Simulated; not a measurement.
SnTe:

```
Te Sn
1.0
     0.00000    3.61115    3.61115
     3.61115    0.00000    3.61115
     3.61115    3.61115    0.00000
Te Sn
1 1
Direct
  0.25000 0.25000 0.25000
  0.00000 0.00000 0.00000
```

Measurements of this composition are mostly on another form, of space group No. 225.

Base run:

```yaml
Program: an electronic-structure code
Functional: LDA
Potentials_or_basis: all-electron LAPW, scalar-relativistic
Cutoff: 189 eV
Density_cutoff: 757 eV
Basis_error_allowed: 0.001 eV/atom
k_mesh: 7 × 7 × 7
Occupations: fermi-dirac, width 0.05 eV
Spin: no spin polarisation
```

Its results: pressure -2.2 GPa.

Question: The run is repeated on the same cell with these changes: functional from LDA to r2SCAN. What comes out?

Answer: Pressure -0.6 GPa.

Not every run made on this cell is shown here.

Time and hardware: of two timed runs behind this (inputs of 2 atoms), the shorter needed 18 s of wall time and the longer 24 s, on one thread of Intel Xeon Platinum 8375C (Ice Lake). The hosts were shared, and the program was a development build.
